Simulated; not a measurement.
input.yaml

```yaml
crystal:
  lattice:
    - [-2.6927212674, 2.6927212674, 2.6927212674]
    - [2.6927212674, -2.6927212674, 2.6927212674]
    - [2.6927212674, 2.6927212674, -2.6927212674]
  atoms:
    - { symbol: K, position: [0.0, 0.0, 0.0] }
basis:
  ecutwfc: 420
kpoints:
  mp_grid: { grid: [12, 12, 12] }
hamiltonian:
  xc: pbe
scf:
  occupations: { method: gaussian, width: 0.1 }
output:
  forces: true
  stress: true
  eigenvalues: true
```

Command:
```bash
dft run input.yaml --threads 1 --pin off --max-ram 2560MiB --backend cpu --events-out ev --progress --plain --runs-dir out
```

Level of theory: DFT PBE, scalar-relativistic, plane waves, PAW.

Part of what the program printed, abridged (iterations and final results):

```
SCF iter   1: F=—  HF=-1537.782492 eV  |F-HF|=—  |Δ(HF+E_count)|=         —  Δρ=3.43e-4  dr2=4.88e-5  ethr=1.77e-3  ⟨swp⟩=5.2  Hψ=4721  notcnv=0
SCF iter   2: F=—  HF=-1537.782354 eV  |F-HF|=—  |Δ(HF+E_count)|=   1.37e-4  Δρ=2.57e-4  dr2=5.17e-5  ethr=5.42e-7  ⟨swp⟩=2.2  Hψ=1563  notcnv=0
SCF iter   3: F=—  HF=-1537.782446 eV  |F-HF|=—  |Δ(HF+E_count)|=   9.19e-5  Δρ=9.41e-5  dr2=8.20e-6  ethr=5.42e-7  ⟨swp⟩=2.0  Hψ=879  notcnv=0
SCF iter   4: F=—  HF=-1537.782465 eV  |F-HF|=—  |Δ(HF+E_count)|=   1.90e-5  Δρ=4.68e-5  dr2=1.45e-6  ethr=9.11e-8  ⟨swp⟩=2.5  Hψ=951  notcnv=0
SCF iter   5: F=—  HF=-1537.782469 eV  |F-HF|=—  |Δ(HF+E_count)|=   4.33e-6  Δρ=2.43e-5  dr2=3.03e-7  ethr=1.61e-8  ⟨swp⟩=2.6  Hψ=951  notcnv=0
SCF iter   6: F=-1537.782470 eV  HF=-1537.782470 eV  |F-HF|=3.20e-8  |Δ(HF+E_count)|=   1.93e-7  Δρ=8.75e-6  dr2=4.61e-8  ethr=1.11e-9  ⟨swp⟩=5.2  Hψ=3240  notcnv=0
SCF 1 converged in 6 iterations: F = -1537.782470 eV  dr2 = 4.61e-8
SCF converged after 6 iterations
Free energy (F): -1537.782470 eV
Harris-Foulkes:  -1537.782470 eV  (|F-HF|=3.20e-8)
Internal energy: -1537.777471 eV  (E = F + TS)
E sigma→0 (E₀):  -1537.779970 eV
Entropy (-TS):   -0.004998 eV (-4.998 meV/atom)
Fermi energy:    1.512489 eV
--- Per-component energies (eV) ---
  E_band       = -145.258375
  E_kinetic    = 252.078947
  E_local      = -767.869206  (includes V_loc(G=0)·N_el)
  E_nonlocal   = 12.897086
  E_hartree    = 274.725338
  E_xc         = -133.687826
  E_vxc        = -162.946131  (∫ρ·V_xc dr)
  E_paw        = -781.831873  (= ΣΔE_a)
  E_vpaw       = -28.875330  (= ΣTr[D̂ρ^β])
  E_aug_tail   = -0.000003  (compensation charges beyond the density's cutoff)
  E_ewald      = -394.089934
  E_smearing   = -0.004998  (= −TS)
--- Forces (eV/Å), atoms counted from 1 ---
  atom   1  K      0.00000000     0.00000000     0.00000000
--- Stress (GPa, compression-positive) ---
       -0.183176       0.000000       0.000000
        0.000000      -0.183176       0.000000
        0.000000       0.000000      -0.183176
  P = ⅓ Tr σ = -0.1832 GPa (-1.832 kbar)
--- Band table (eV; the first three rows and the last of 72) ---
  k-point 0: bands = ["-30.6426", "-14.0967", "-14.0967", "-14.0967", "-0.5485", "5.7466", "5.7466", "5.7466", "6.6086"]
  k-point 1: bands = ["-30.6424", "-14.1004", "-14.0979", "-14.0967", "-0.4663", "5.6187", "5.6378", "5.8093", "6.4590"]
  k-point 2: bands = ["-30.6419", "-14.1104", "-14.1013", "-14.0966", "-0.2228", "5.1260", "5.3834", "5.9955", "6.3755"]
  k-point 71: bands = ["-30.6371", "-14.1363", "-14.1363", "-14.1363", "3.2234", "3.2234", "4.8412", "4.8412", "4.8412"]
```

Self-consistency was reached.

Time: 3 s on 1 thread of Arm Neoverse V1 (shared host), peak memory 0.33 GiB.